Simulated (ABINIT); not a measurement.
# SiO2 (P4_2/mnm) in ABINIT: a series of runs

One crystal, SiO2, is run at these levels: PBEsol, LDA; tasks: relaxation of cell and atoms.

Everything below comes from runs of ABINIT 10.8.3 (patched build). Logs are shortened: lines on timing, memory, paths and dates and some standing lists are left out, and cuts for length are marked. The log counts tension as positive stress, the text compression.

### Step 1. The crystal as given

Symmetry: P4_2/mnm, No. 136, tetragonal system. Conventional cell: a = 4.233 Å, b = 4.233 Å, c = 2.693 Å, α = 90.00°, β = 90.00°, γ = 90.00°. Around Si (site symmetry mmm) lie 6 O at 1.78 to 1.84 Å. Around O (site symmetry m2m) lie 3 Si at 1.78 to 1.84 Å.

The cell comes from a database or a generator and needn't be the stable form of this composition.

### Step 2. Relaxation of cell and atoms, PBEsol

The input, run.abi:

```
# Pseudopotentials
pp_dirpath "./"
pseudos "Si.GGA_PBE-JTH.xml, O.GGA_PBE-JTH.xml"

# Structure
acell 4.233169 4.233169 2.693495 Angstrom
rprim
     1.0000000000     0.0000000000     0.0000000000
     0.0000000000     1.0000000000     0.0000000000
     0.0000000000     0.0000000000     1.0000000000
ntypat 2
znucl 14 8
natom 6
typat 1 1 2 2 2 2
xred
     0.0000000000     0.0000000000     0.0000000000
     0.5000000000     0.5000000000     0.5000000000
     0.8068390000     0.1931610000     0.5000000000
     0.3068390000     0.3068390000     0.0000000000
     0.1931610000     0.8068390000     0.5000000000
     0.6931610000     0.6931610000     0.0000000000
chkprim 0
chksymtnons 0
tolsym 1.0e-6

# Plane-wave basis
ecut 23.0
pawecutdg 45.0
pawxcdev 0
pawovlp -1

# k points
kptopt 1
ngkpt 5 5 8
nshiftk 1
shiftk 0.0 0.0 0.0

# Exchange and correlation
ixc -116133

# Bands and occupations
nband 20
occopt 3
tsmear 0.05 eV

# SCF cycle
nstep 100
tolvrs 1.0e-9

# Output
iomode 3
prtwf 0
prtden 0
prteig 0
prtebands 0
prtvol 2

# Relaxation
ionmov 2
ntime 60
tolmxf 0.0002
optcell 2
dilatmx 1.08
ecutsm 0.5
```

Potentials or basis: JTH PAW PBE v2.0.

Started as:

```sh
$ abinit run.abi > log 2>&1
```

run.abo:

```text
.Version 10.8.3 of ABINIT
 Symmetries : space group P4_2/m n m (#136); Bravais tP (primitive tetrag.)
================================================================================
 Values of the parameters that define the memory need of the present run
     intxc =       0    ionmov =       2      iscf =      17    lmnmax =       8
     lnmax =       4     mgfft =      40  mpssoang =       2    mqgrid =    3001
     natom =       6  nloc_mem =       2    nspden =       1   nspinor =       1
    nsppol =       1      nsym =      16    n1xccc =       1    ntypat =       2
    occopt =       3   xclevel =       2
       mpw =        2188          nfft =       38400          nkpt =          30
 PAW method is used; the additional fine FFT grid is defined by:
   mgfftf=        54    nfftf =    104976
================================================================================
================================================================================

--------------------------------------------------------------------------------
------------- Echo of variables that govern the present computation ------------
--------------------------------------------------------------------------------
 -outvars: echo values of preprocessed input variables --------
            acell      7.9995300547E+00  7.9995300547E+00  5.0899678715E+00 Bohr
              amu      2.80855000E+01  1.59994000E+01
          chkprim           0
      chksymtnons           0
          dilatmx      1.08000000E+00
             ecut      2.30000000E+01 Hartree
           ecutsm      5.00000000E-01 Hartree
           ionmov           2
              ixc     -116133
         kptrlatt        5    0    0      0    5    0      0    0    8
          kptrlen      3.99976503E+01
            natom           6
            nband          20
            ngfft          40      40      24
          ngfftdg          54      54      36
             nkpt          30
            nstep         100
             nsym          16
            ntime          60
           ntypat           2
           occopt           3
          optcell           2
        pawecutdg      4.50000000E+01 Hartree
          pawovlp     -1.0000000000E+00
         pawxcdev           0
           prtden           0
        prtebands           0
           prteig           0
           prtvol           2
            prtwf           0
          spgroup         136
           tolmxf      2.00000000E-04
           tolsym      1.00000000E-06
           tolvrs      1.00000000E-09
           tsmear      1.83746611E-03 Hartree
            typat      1  1  2  2  2  2
           useylm           1
           xangst      0.0000000000E+00  0.0000000000E+00  0.0000000000E+00
                       2.1165845000E+00  2.1165845000E+00  1.3467475000E+00
                       3.4154858428E+00  8.1768315721E-01  1.3467475000E+00
                       1.2989013428E+00  1.2989013428E+00  0.0000000000E+00
                       8.1768315721E-01  3.4154858428E+00  1.3467475000E+00
                       2.9342676572E+00  2.9342676572E+00  0.0000000000E+00
            xcart      0.0000000000E+00  0.0000000000E+00  0.0000000000E+00
                       3.9997650273E+00  3.9997650273E+00  2.5449839358E+00
                       6.4543328298E+00  1.5451972249E+00  2.5449839358E+00
                       2.4545678024E+00  2.4545678024E+00  0.0000000000E+00
                       1.5451972249E+00  6.4543328298E+00  2.5449839358E+00
                       5.5449622522E+00  5.5449622522E+00  0.0000000000E+00
             xred      0.0000000000E+00  0.0000000000E+00  0.0000000000E+00
                       5.0000000000E-01  5.0000000000E-01  5.0000000000E-01
                       8.0683900000E-01  1.9316100000E-01  5.0000000000E-01
                       3.0683900000E-01  3.0683900000E-01  0.0000000000E+00
                       1.9316100000E-01  8.0683900000E-01  5.0000000000E-01
                       6.9316100000E-01  6.9316100000E-01  0.0000000000E+00
            znucl       14.00000    8.00000

================================================================================

 chkinp: Checking input parameters for consistency.

================================================================================
== DATASET  1 ==================================================================

--- !DatasetInfo
iteration_state: {dtset: 1, }
dimensions: {natom: 6, nkpt: 30, mband: 20, nsppol: 1, nspinor: 1, nspden: 1, mpw: 2188, }
cutoff_energies: {ecut:  23.0, pawecutdg:  45.0, }
electrons: {nelect:   3.20000000E+01, charge:   0.00000000E+00, occopt:   3.00000000E+00, tsmear:   1.83746611E-03, }
meta: {optdriver: 0, ionmov: 2, optcell: 2, iscf: 17, paral_kgb: 0, }
...

 Real(R)+Recip(G) space primitive vectors, cartesian coordinates (Bohr,Bohr^-1):
 R(1)=  7.9995301  0.0000000  0.0000000  G(1)=  0.1250073  0.0000000  0.0000000
 R(2)=  0.0000000  7.9995301  0.0000000  G(2)=  0.0000000  0.1250073  0.0000000
[... 932 lines left out ...]
    3       0.000188037069     -0.000188037069      0.000000000000
    4       0.000188037069      0.000188037069      0.000000000000
    5      -0.000188037069      0.000188037069      0.000000000000
    6      -0.000188037069     -0.000188037069      0.000000000000

 cartesian coordinates (angstrom) at end:
    1     -0.00000000000000     0.00000000000000     0.00000000000000
    2      2.09244554270516     2.09244554270516     1.33644787168846
    3      3.37332827413832     0.81156281127200     1.33644787168846
    4      1.28088273143316     1.28088273143316    -0.00000000000000
    5      0.81156281127200     3.37332827413832     1.33644787168846
    6      2.90400835397715     2.90400835397715     0.00000000000000

 cartesian forces (hartree/bohr) at end:
    1     -0.00000000000000    -0.00000000000000    -0.00000000000000
    2     -0.00000000000000    -0.00000000000000    -0.00000000000000
    3     -0.00002377718554     0.00002377718554    -0.00000000000000
    4     -0.00002377718554    -0.00002377718554    -0.00000000000000
    5      0.00002377718554    -0.00002377718554    -0.00000000000000
    6      0.00002377718554     0.00002377718554    -0.00000000000000
 frms,max,avg= 1.5851457E-05 2.3777186E-05   0.000E+00  0.000E+00  0.000E+00 h/b

 cartesian forces (eV/Angstrom) at end:
    1     -0.00000000000000    -0.00000000000000    -0.00000000000000
    2     -0.00000000000000    -0.00000000000000    -0.00000000000000
    3     -0.00122267204018     0.00122267204018    -0.00000000000000
    4     -0.00122267204018    -0.00122267204018    -0.00000000000000
    5      0.00122267204018    -0.00122267204018    -0.00000000000000
    6      0.00122267204018     0.00122267204018    -0.00000000000000
 frms,max,avg= 8.1511469E-04 1.2226720E-03   0.000E+00  0.000E+00  0.000E+00 e/A
 length scales=  7.908298018178  7.908298018178  5.051040918087 bohr
              =  4.184891085410  4.184891085410  2.672895743377 angstroms
 Fermi (or HOMO) energy (hartree) =   0.37142   Average Vxc (hartree)=  -0.45860
 Eigenvalues (hartree) for nkpt=  30  k points:
 kpt#   1, nband= 20, wtk=  0.00500, kpt=  0.0000  0.0000  0.0000 (reduced coord)
  -0.53236   -0.39769   -0.39769   -0.38934   -0.10562    0.05759    0.05759    0.06351
   0.09568    0.10741    0.18028    0.18028    0.20192    0.26263    0.26263    0.29540
   0.49532    0.53542    0.59907    0.59907
      occupation numbers for kpt#   1
   2.00000    2.00000    2.00000    2.00000    2.00000    2.00000    2.00000    2.00000
   2.00000    2.00000    2.00000    2.00000    2.00000    2.00000    2.00000    2.00000
   0.00000    0.00000    0.00000    0.00000
 kpt#   2, nband= 20, wtk=  0.02000, kpt=  0.2000  0.0000  0.0000 (reduced coord)
  -0.52466   -0.42893   -0.39381   -0.37424   -0.09543    0.02194    0.06254    0.08972
   0.10151    0.13402    0.16671    0.18355    0.20414    0.23229    0.26011    0.28390
   0.51783    0.54823    0.60297    0.60356
      occupation numbers for kpt#   2
   2.00000    2.00000    2.00000    2.00000    2.00000    2.00000    2.00000    2.00000
   2.00000    2.00000    2.00000    2.00000    2.00000    2.00000    2.00000    2.00000
   0.00000    0.00000    0.00000    0.00000
 kpt#   3, nband= 20, wtk=  0.02000, kpt=  0.4000  0.0000  0.0000 (reduced coord)
[... 208 lines left out ...]
  -0.42372   -0.42181   -0.37861   -0.37527   -0.08400   -0.06448    0.00471    0.01349
   0.04152    0.07795    0.14946    0.17192    0.20516    0.20955    0.22666    0.23336
   0.58041    0.58866    0.67148    0.69160
      occupation numbers for kpt#  29
   2.00000    2.00000    2.00000    2.00000    2.00000    2.00000    2.00000    2.00000
   2.00000    2.00000    2.00000    2.00000    2.00000    2.00000    2.00000    2.00000
   0.00000    0.00000    0.00000    0.00000
 kpt#  30, nband= 20, wtk=  0.02000, kpt=  0.4000  0.4000  0.5000 (reduced coord)
  -0.42130   -0.42002   -0.37759   -0.37538   -0.10067   -0.09247   -0.00401   -0.00099
   0.08198    0.12376    0.12931    0.16612    0.22108    0.22369    0.23227    0.23991
   0.55799    0.55949    0.69199    0.69812
      occupation numbers for kpt#  30
   2.00000    2.00000    2.00000    2.00000    2.00000    2.00000    2.00000    2.00000
   2.00000    2.00000    2.00000    2.00000    2.00000    2.00000    2.00000    2.00000
   0.00000    0.00000    0.00000    0.00000
 Total charge density [el/Bohr^3]
)     Maximum=    1.0661E+00  at reduced coord.    0.2222    0.8148    0.5000
)Next maximum=    1.0661E+00  at reduced coord.    0.1852    0.7778    0.5000
)     Minimum=   -1.8795E-02  at reduced coord.    0.0000    0.0000    0.0000
)Next minimum=   -1.8795E-02  at reduced coord.    0.5000    0.5000    0.5000
   Integrated=    3.2000E+01

--- !EnergyTerms
iteration_state     : {dtset: 1, itime: 6, icycle: 1, }
comment             : Components of total free energy in Hartree
kinetic             :  3.47209665521615E+01
hartree             :  1.58513945745361E+01
xc                  : -1.67755334019652E+01
Ewald energy        : -6.38099626426500E+01
psp_core            :  2.81935638321205E+00
local_psp           : -5.32337296054498E+01
PAW spherical_terms :  7.77787963951911E+00
internal            : -7.26496285006364E+01
'-kT*entropy'       :  2.50654162397076E-15
total_energy        : -7.26496285006364E+01
total_energy_eV     : -1.97689710175785E+03
...

--- !EnergyTermsDC
iteration_state     : {dtset: 1, itime: 6, icycle: 1, }
comment             : '"Double-counting" decomposition of free energy'
band_energy         : -5.64505457165468E-01
Ewald energy        : -6.38099626426500E+01
psp_core            :  2.81935638321205E+00
xc_dc               : -1.34403176344807E+01
PAW spherical_terms :  2.34580224719191E+00
internal            : -7.26496271038923E+01
'-kT*entropy'       :  2.50654162397076E-15
total_energy_dc     : -7.26496271038923E+01
total_energy_dc_eV  : -1.97689706375050E+03
...

--- !EnergyTermsWithPAWCore
iteration_state     : {dtset: 1, itime: 6, icycle: 1, }
comment             : 'Components of total free energy, including PAW core contributions'
Total energy        : -8.79395099898686E+02
Total energy DC     : -8.79395098501942E+02
Total energy (eV)   : -2.39295597261662E+04
Total energy DC (eV): -2.39295596881589E+04
...

 rms coord change=  5.1058E-04   atom, delta coord (reduced):
     1       -0.000000000000      0.000000000000      0.000000000000
     2        0.000000000000      0.000000000000      0.000000000000
     3       -0.000765865648      0.000765865648      0.000000000000
     4       -0.000765865648     -0.000765865648     -0.000000000000
     5        0.000765865648     -0.000765865648      0.000000000000
     6        0.000765865648      0.000765865648      0.000000000000

 Cartesian components of stress tensor (hartree/bohr^3)
  sigma(1 1)= -6.90932302E-07  sigma(3 2)=  0.00000000E+00
  sigma(2 2)= -6.90932302E-07  sigma(3 1)=  0.00000000E+00
  sigma(3 3)=  1.18063866E-06  sigma(2 1)=  0.00000000E+00

-Cartesian components of stress tensor (GPa)         [Pressure=  1.9734E-03 GPa]
- sigma(1 1)= -2.03279301E-02  sigma(3 2)=  0.00000000E+00
- sigma(2 2)= -2.03279301E-02  sigma(3 1)=  0.00000000E+00
- sigma(3 3)=  3.47355887E-02  sigma(2 1)=  0.00000000E+00

== END DATASET(S) ==============================================================
================================================================================

 -outvars: echo values of variables after computation  --------
            acell      7.9082980182E+00  7.9082980182E+00  5.0510409181E+00 Bohr
           etotal     -7.2649627104E+01
            fcart     -0.0000000000E+00 -1.1293772630E-21 -0.0000000000E+00
                      -0.0000000000E+00 -1.1293772630E-21 -0.0000000000E+00
                      -2.3777185542E-05  2.3777185542E-05 -0.0000000000E+00
                      -2.3777185542E-05 -2.3777185542E-05 -0.0000000000E+00
                       2.3777185542E-05 -2.3777185542E-05 -0.0000000000E+00
                       2.3777185542E-05  2.3777185542E-05 -0.0000000000E+00
           strten     -6.9093230213E-07 -6.9093230213E-07  1.1806386629E-06
                       0.0000000000E+00  0.0000000000E+00  0.0000000000E+00
           xangst     -5.2735167920E-20  6.0779193634E-21  1.4034356736E-31
                       2.0924455427E+00  2.0924455427E+00  1.3364478717E+00
                       3.3733282741E+00  8.1156281127E-01  1.3364478717E+00
                       1.2808827314E+00  1.2808827314E+00 -6.1649098441E-32
                       8.1156281127E-01  3.3733282741E+00  1.3364478717E+00
                       2.9040083540E+00  2.9040083540E+00  3.4233623316E-31
             xred     -1.2601323868E-20  1.4523482785E-21  5.2506188357E-32
                       5.0000000000E-01  5.0000000000E-01  5.0000000000E-01
                       8.0607313435E-01  1.9392686565E-01  5.0000000000E-01
                       3.0607313435E-01  3.0607313435E-01 -2.3064535380E-32
                       1.9392686565E-01  8.0607313435E-01  5.0000000000E-01
                       6.9392686565E-01  6.9392686565E-01  1.2807691209E-31
 Calculation completed.
```

It took 4.9 min on 1 thread of Arm Neoverse V1, shared host; peak memory 0.14 GiB.

Results:

| Item | Value |
| --- | --- |
| Free energy | -1976.8971 eV |
| Relaxed volume | 7.80 Å³/atom |
| Relaxed cell | a = 4.185 Å, b = 4.185 Å, c = 2.673 Å, α = 90.00°, β = 90.00°, γ = 90.00° |
| Space group after relaxing (to 0.05 Å) | P4_2/mnm (No. 136) |
| Energy gained by relaxing | 6.4 meV/atom |
| Ionic steps | 6 |
| Pressure after relaxing | 0.0 GPa |
| Band gap on the k mesh | 5.44 eV, direct |

Step by step:
| step | energy change (eV) | largest force (eV/Å) | pressure (GPa) | volume (Å³) |
| --- | --- | --- | --- | --- |
| 1 | 0.0000 | 0.0880 | -8.54 | 48.27 |
| 2 | -0.0364 | 0.1116 | -0.64 | 47.02 |
| 3 | -0.0374 | 0.0993 | -0.05 | 46.90 |
| 4 | -0.0384 | 0.0374 | 0.34 | 46.78 |
| 5 | -0.0385 | 0.0107 | 0.12 | 46.80 |
| 6 | -0.0386 | 0.0017 | 0.00 | 46.81 |

Final structure:
```cif
data_structure
_symmetry_space_group_name_H-M 'P 1'
_symmetry_Int_Tables_number 1
_cell_length_a 4.1849
_cell_length_b 4.1849
_cell_length_c 2.6729
_cell_angle_alpha 90.000
_cell_angle_beta 90.000
_cell_angle_gamma 90.000
_cell_volume 46.81
loop_
_atom_site_label
_atom_site_type_symbol
_atom_site_fract_x
_atom_site_fract_y
_atom_site_fract_z
_atom_site_occupancy
Si1 Si 0.00000 0.00000 0.00000 1
Si2 Si 0.50000 0.50000 0.50000 1
O1 O 0.80607 0.19393 0.50000 1
O2 O 0.30607 0.30607 0.00000 1
O3 O 0.19393 0.80607 0.50000 1
O4 O 0.69393 0.69393 0.00000 1
```

Caveat: the PAW data sets were made with another functional, which shifts forces and pressure a little; the atomic spheres overlap.

### Step 3. Relaxation of cell and atoms, LDA

run.abi: that of step 2 with these lines changed.

```diff
@@ -2,3 +2,3 @@
 pp_dirpath "./"
-pseudos "Si.GGA_PBE-JTH.xml, O.GGA_PBE-JTH.xml"
+pseudos "Si.LDA_PW-JTH.xml, O.LDA_PW-JTH.xml"
 
@@ -28,3 +28,2 @@
 pawecutdg 45.0
-pawxcdev 0
 pawovlp -1
@@ -33,3 +32,3 @@
 kptopt 1
-ngkpt 5 5 8
+ngkpt 6 6 10
 nshiftk 1
@@ -38,3 +37,3 @@
 # Exchange and correlation
-ixc -116133
+ixc 7
 
@@ -55,6 +54,5 @@
 prtebands 0
-prtvol 2
 
 # Relaxation
-ionmov 2
+ionmov 22
 ntime 60
```

Potentials or basis: JTH PAW LDA v2.0.

Started as:

```sh
$ abinit run.abi > log 2>&1
```

It took 3.1 min on 1 thread of AMD EPYC 9R45 (Zen 5), shared host; peak memory 0.14 GiB.

It converged, with:

```yaml
Free_energy: -1985.0966 eV
Relaxed_volume: 7.62 Å³/atom
Relaxed_cell: a = 4.147 Å, b = 4.147 Å, c = 2.657 Å, α = 90.00°, β = 90.00°, γ = 90.00°
Space_group_after_relaxing_to_0.05_Å: P4_2/mnm (No. 136)
Energy_gained_by_relaxing: 21.0 meV/atom
Ionic_steps: 6
Pressure_after_relaxing: 0.0 GPa
Largest_force_after_relaxing: 0.005 eV/Å
Band_gap_on_the_k_mesh: 5.85 eV, direct
```

Forces in eV/Å, atoms in the order of the input:
```
Si   0.000  0.000  0.000
Si   0.000  0.000  0.000
O   -0.004  0.004  0.000
O   -0.004 -0.004  0.000
O    0.004 -0.004  0.000
O    0.004  0.004  0.000
```

The path:
| step | energy change (eV) | largest force (eV/Å) | pressure (GPa) | volume (Å³) |
| --- | --- | --- | --- | --- |
| 1 | 0.0000 | 0.1729 | -15.45 | 48.27 |
| 2 | -0.1192 | 0.2049 | -0.99 | 46.02 |
| 3 | -0.1235 | 0.1178 | 0.15 | 45.69 |
| 4 | -0.1253 | 0.0153 | 0.07 | 45.73 |
| 5 | -0.1260 | 0.0196 | 0.02 | 45.72 |
| 6 | -0.1262 | 0.0051 | 0.02 | 45.70 |

Final structure:
```
Si O
1.0
     4.14729    0.00000    0.00000
     0.00000    4.14729    0.00000
     0.00000    0.00000    2.65719
Si O
2 4
Direct
  0.00000 0.00000 0.00000
  0.50000 0.50000 0.50000
  0.80560 0.19440 0.50000
  0.30560 0.30560 0.00000
  0.19440 0.80560 0.50000
  0.69440 0.69440 0.00000
```

Levels at points of the mesh, in eV from the valence-band top:
```
           k point  band 14  band 15  band 16  band 17  band 18  band 19
(0.00, 0.00, 0.00)    -0.92    -0.92     0.00     5.85     6.49     8.37
(0.50, 0.00, 0.00)    -2.76    -1.10    -1.10     7.79     7.79     8.94
(0.50, 0.50, 0.00)    -2.79    -2.37    -2.37     7.45     7.45     9.95
(0.00, 0.00, 0.50)    -3.27    -2.78    -2.78     9.07     9.07    12.58
(0.50, 0.00, 0.50)    -2.35    -1.85    -1.85     8.76     8.76     9.88
(0.50, 0.50, 0.50)    -1.81    -1.62    -1.62     7.18     7.18    10.89
```

Caveat: the atomic spheres overlap. As with any semilocal functional, this LDA gap is likely too small.
